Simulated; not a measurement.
## Mn on a Cu site in YbCu4Ag, calculated

Computed with a plane-wave PAW code (scalar-relativistic, PAW set soft_2): PBEsol, collinear spin, 420 eV cutoff, k-mesh 3×3×3.

The relaxed host crystal (no gap at this level of theory):

```cif
data_structure
_symmetry_space_group_name_H-M 'P 1'
_symmetry_Int_Tables_number 1
_cell_length_a 4.9590
_cell_length_b 4.9590
_cell_length_c 4.9590
_cell_angle_alpha 60.000
_cell_angle_beta 60.000
_cell_angle_gamma 60.000
_cell_volume 86.23
loop_
_atom_site_label
_atom_site_type_symbol
_atom_site_fract_x
_atom_site_fract_y
_atom_site_fract_z
_atom_site_occupancy
Ag1 Ag 0.25000 0.25000 0.25000 1
Cu1 Cu 0.62429 0.12713 0.62429 1
Cu2 Cu 0.62429 0.62429 0.12713 1
Cu3 Cu 0.62429 0.62429 0.62429 1
Cu4 Cu 0.12713 0.62429 0.62429 1
Yb1 Yb 0.00000 0.00000 0.00000 1
```

Supercell of 24 atoms, rows of the matrix [[-1,1,-1],[-1,1,1],[1,1,-1]] times the cell vectors; Mn on a Cu site at (0.624, 0.127, 0.624) in fractions of the cell above. Atoms are relaxed at the host's cell.

Distances from the Mn atom (Å), by shell of the perfect crystal:

| shell | perfect crystal | relaxed, charge 0 |
| --- | --- | --- |
| 6 Cu | 2.48 (2.47 to 2.49) | 2.48 (2.47 to 2.49) |
| 3 Ag | 2.91 | 2.89 |
| 3 Yb | 2.91 | 2.94 |

```
charge  moment of the cell (μB)  moment on Mn (μB)  gap of the cell on the mesh (eV)
     0                     2.65               3.09                              0.00
```

Formation energy of the neutral defect: 0.78 eV, taking atoms from and to the elements' standard states (no corrections for gases), so it belongs to those chemical potentials alone.

Relaxed cell at charge 0:

```
YbCu4Ag Mn_Cu charge 0
1.0
     0.0000   -7.0130    0.0000
     7.0130    0.0000    0.0000
     0.0000    0.0000    7.0130
Ag Mn Cu Yb
4 1 15 4
Direct
  0.2477 0.7513 0.2513
  0.7513 0.2477 0.2513
  0.2510 0.2510 0.7510
  0.7513 0.7513 0.7477
  0.8753 0.8753 0.3753
  0.3761 0.3761 0.3749
  0.8749 0.3761 0.8761
  0.3761 0.8749 0.8761
  0.1247 0.8746 0.6247
  0.6232 0.3754 0.6250
  0.1250 0.3754 0.1232
  0.6240 0.8777 0.1240
  0.8746 0.1247 0.6247
  0.3754 0.6232 0.6250
  0.8777 0.6240 0.1240
  0.3754 0.1250 0.1232
  0.1247 0.1247 0.3746
  0.6240 0.6240 0.3777
  0.1250 0.6232 0.8754
  0.6232 0.1250 0.8754
  0.4957 0.0009 0.5009
  0.0009 0.4957 0.5009
  0.5021 0.5021 0.0021
  0.0009 0.0009 0.9957
```

Caveats: 4f shell without a U, which puts 4f levels too near the Fermi level; open f or d shells may hold a state above the lowest; small supercell, so energies and levels can be off by tenths of an eV; the atoms kept the symmetry of the start, so a distorted state could lie lower.

Wall times, where recorded: PBEsol single point (24 atoms), 12 s; PBEsol cell relaxation (6 atoms), 19 s; PBEsol relaxation (24 atoms), 4.1 min. They ran on 8 threads of Arm Neoverse V2. Launch command: `dft run input.yaml --threads 8 --pin off --max-ram 14336MiB --backend cpu --events-out ev --progress --plain --runs-dir out`. This isn't a like-for-like benchmark. The machines were shared, so the times are rough. The program was a development build.
